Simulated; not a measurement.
Al2O3 with nitrogen replacing O, one structure, two calculations

Cell: a supercell of Al2O3 (corundum type, R-3c) built from a refined structure from the COD, with the ions relaxed around the defect (PBE).

Space group C2 (No. 5); a = 10.2604, b = 9.5210, c = 6.9987 Å, β = 95.85°.

```
site  Wyckoff  site symmetry       x       y       z
 Al1       4c              1  0.3523  0.0001  0.3976
 Al2       4c              1  0.8523  0.9997  0.3988
 Al3       4c              1  0.6043  0.2520  0.9047
 Al4       4c              1  0.6006  0.7502  0.8967
 Al9       4c              1  0.6511  0.9972  0.1023
Al10       4c              1  0.1477  0.0026  0.1032
Al11       4c              1  0.3976  0.7498  0.6011
Al12       4c              1  0.3984  0.2503  0.6048
   N       2a              2  0.5000  0.0932  0.0000
 O18       2a              2  0.5000  0.5969  0.0000
 O19       4c              1  0.2493  0.8462  0.5004
 O21       4c              1  0.6736  0.0767  0.3478
 O22       4c              1  0.1739  0.0769  0.3479
 O23       4c              1  0.4227  0.8249  0.8456
 O24       4c              1  0.4230  0.3302  0.8458
 O29       2b              2  0.5000  0.9032  0.5000
 O30       2b              2  0.5000  0.4021  0.5000
 O31       4c              1  0.7529  0.1540  0.0003
 O33       4c              1  0.3255  0.9224  0.1543
 O34       4c              1  0.8267  0.9239  0.1537
 O35       4c              1  0.5749  0.1722  0.6586
 O36       4c              1  0.5763  0.6729  0.6526
```

One atom of each set is listed; the run and its k-mesh use a cell of 40 atoms with edges of 7.00, 7.00, 7.00 Å.

First run. Level of theory: DFT, PBE, plane waves and PAW, scalar-relativistic, collinear spin, 420 eV cutoff, Γ-centred 3×3×3 k-points, Fermi–Dirac smearing 0.01 eV. Start moments as typed (μB): 1 on each N, none on the rest.

| site | V_zz (10²¹ V/m²) | η | m (μB) |
| --- | --- | --- | --- |
| Al3 | -0.90 | 0.51 | 0.00 |
| Al4 | 0.59 | 0.65 | 0.00 |
| Al9 | -1.95 | 0.30 | 0.00 |
| Al11 | 0.55 | 0.30 | 0.00 |
| N | 11.18 | 0.08 | 0.54 |
| O18 | -3.52 | 0.53 | 0.00 |
| O19 | -3.96 | 0.51 | 0.00 |
| O21 | -4.05 | 0.54 | 0.02 |
| O24 | -3.66 | 0.58 | 0.01 |
| O29 | -3.98 | 0.53 | 0.00 |
| O30 | -4.03 | 0.39 | 0.00 |
| O33 | -3.99 | 0.47 | 0.02 |
| O34 | -3.82 | 0.56 | 0.00 |
| O35 | -4.04 | 0.54 | 0.04 |

Second run. The same atoms and settings, except that the functional is r2SCAN and the cutoff is 500 eV.

(1) Given the first result, estimate the second.

## Answers

(1) 

```
site   V_zz     η  change of V_zz  m (μB)
 Al3  -0.81  0.60           +0.09    0.00
 Al4   0.59  0.62            0.00    0.00
 Al9  -1.88  0.32           +0.07    0.00
Al11   0.55  0.28            0.00    0.00
   N  11.75  0.08           +0.57    0.58
 O18  -3.50  0.53           +0.02    0.00
 O19  -3.94  0.51           +0.02    0.00
 O21  -4.03  0.54           +0.02    0.01
 O24  -3.63  0.58           +0.03    0.00
 O29  -3.95  0.53           +0.03    0.00
 O30  -4.00  0.39           +0.03    0.00
 O33  -4.06  0.45           -0.07    0.01
 O34  -3.80  0.56           +0.02    0.00
 O35  -4.04  0.53            0.00    0.04
```

The largest change of V_zz is on N, from 11.18 to 11.75. In per cent, |V_zz| changes by -10 to +1 on Al, +5 on N, -1 to +2 on O (all sites that start above 0.5). The table leaves out 8 of the 22 sites, with |V_zz| up to 4.18; their tensors move by 0.03 at most along any direction. The statements above cover all sites.

The defect repeats with the cell of 40 atoms, so it feels its images: sites between two images don't show the values beside a lone defect, and zeros or small values of η there can come from the images' arrangement. Al and O carry a gradient in the pure host already, so the values there aren't the defect's effect alone. The relaxation keeps the site symmetry 2 of the start, so the impurity can move only along its axis; a start off the site could end lower.
For the first run: With a gap of 1.0 eV on this mesh, small gradients can still move by 0.1 × 10²¹ V/m² or more as the k-mesh gets denser. The cell keeps the host's lattice, where the PBE pressure is 9 GPa.
For the second run: The program didn't check the stability of this electronic state in full, so a lower one may lie near. With these PAW files V_zz is typically within 2 to 3 % of all-electron values, but misses above 10 % occur on Al.

Time and hardware: of two timed runs behind this (inputs of 40 atoms), the shorter took 2 min of wall time and the longer 2.2 min, on 4 threads of Arm Neoverse V1 or Arm Neoverse V2. Launch command: `dft run input.yaml --threads 4 --pin off --max-ram 8192MiB --backend cpu --events-out ev --progress --plain --runs-dir out`. The machines were shared with other jobs. The program was a development build.
